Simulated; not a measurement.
The system is CaSi3Ir.

```
Ir Ca Si
1.0
    -2.09450    2.09450    4.94328
     2.09450   -2.09450    4.94328
     2.09450    2.09450   -4.94328
Ir Ca Si
1 1 3
Direct
  0.64712 0.64712 0.00000
  0.99997 0.99997 0.00000
  0.75904 0.25904 0.50000
  0.25904 0.75904 0.50000
  0.40895 0.40895 0.00000
```

The cell is a database's computed one.

Base run:

- Program: an electronic-structure code
- Functional: RPBE
- Potentials or basis: built-in PAW
- Cutoff: 420 eV (not typed: the program's choice for these potentials)
- k mesh: 7 × 7 × 7
- Occupations: fermi-dirac, width 0.05 eV
- Spin: no spin polarisation

Its results: band gap on the k mesh none (metal or under the smearing width); pressure 3.9 GPa; largest force 0.134 eV/Å.

Question: After a change of settings the same cell gave: band gap on the k mesh none (metal or under the smearing width); pressure 1.7 GPa; largest force 0.095 eV/Å. Which change was it?
A. functional from RPBE to PBEsol
B. functional from RPBE to r2SCAN; cutoff from 420 eV (not typed: the program's choice for these potentials) to 500 eV (not typed: the program's choice for these potentials)
C. functional from RPBE to PBE
D. functional from RPBE to BLYP

Answer: C.

PBE binds more tightly than RPBE, so the same cell stands under less pressure.

Caveats: spin-orbit coupling is left out, which moves the levels of the heavy elements; the PAW data sets come from PBE, with cores solved anew for the run's functional, which leaves a small shift of forces and pressure (some runs).

Time and hardware: 8 timed runs behind this (inputs of 5 atoms) took 22 s to 2.8 min of wall time each (median 27 s), on 2 threads of Arm Neoverse V1. Of these: PBEsol band structure, 22 s; RPBE band structure, 22 s; PBE band structure, 23 s; BLYP band structure, 23 s; r2SCAN band structure, 37 s; PBEsol band structure with spin-orbit coupling, 2.8 min. Each time covers all that its run computed. The hosts were shared with other jobs. The program was a development build.
